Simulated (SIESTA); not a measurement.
**MnS in SIESTA: the effect of Hubbard term**

Crystal: MnS.

```
Mn S
1.0
     0.00000    2.60450    2.60450
     2.60450    0.00000    2.60450
     2.60450    2.60450    0.00000
Mn S
1 1
Direct
  0.00000 0.00000 0.00000
  0.50000 0.50000 0.50000
```

Alike in all runs:

| Quantity | Value |
| --- | --- |
| Program | SIESTA 5.4.2 |
| Task | density of states |
| Functional | PBEsol |
| Potentials or basis | PseudoDojo 0.4 standard (PBEsol files) |
| Basis | DZP (energy shift 0.003 Ry; two zetas on semicore shells) |
| Grid cutoff | 800 Ry |
| Energy shift | 0.003 Ry |
| k mesh | 7 × 7 × 7 |
| Occupations | fermi-dirac, width 0.05 eV |
| Spin | collinear spin, ferromagnetic start |
| Starting moments | [4.0, 0.0] μB |
| Hubbard projector method | 1 |
| U from the first cycle | yes |
| broadening (eV) | 0.05 eV |
| window from (eV) | -10 eV |
| window to (eV) | 10 eV |

```tsv
Hubbard term	gap on the mesh (eV)	pressure (GPa)	moment (μB)
none	?	?	?
Mn d U = 2 eV	none	-0.7	4.97
Mn d U = 4 eV	0.78	1.9	5.00
Mn d U = 6 eV	1.45	3.8	5.00
```

Question: What does the run with Hubbard term none give?

Answer: gap on the mesh none; pressure -6.5 GPa; moment 4.71 μB.

Worked out: A straight line through the other rows of the pressure, of slope 1.13 GPa per eV, extrapolates to -2.8 GPa, against the run's -6.5. A straight line through the other rows of the moment, of slope 0.0075 μB per eV, extrapolates to 4.96 μB, against the run's 4.71.

Caveats: short orbitals over semicore shells can move pressures by several GPa; the basis of atomic orbitals isn't converged, which shifts pressures, moduli and gaps; a cell with one magnetic atom can't hold antiferromagnetic order, which such compounds often take; an odd mesh through Γ misses points on the zone boundary, where band edges often lie (some runs); semilocal functionals often make such compounds metallic where correlation or magnetic order opens a gap, which also shifts bond lengths (some runs).

A gap of «none» marks a metal or a gap under the smearing width.

Run times: 4 timed runs behind this (inputs of 2 atoms) needed 54 to 71 s of wall time each, on one thread of Arm Neoverse V1. Launch command of the longest: `siesta < MnS.fdf > MnS.out 2>&1`. The hosts were shared with other jobs.
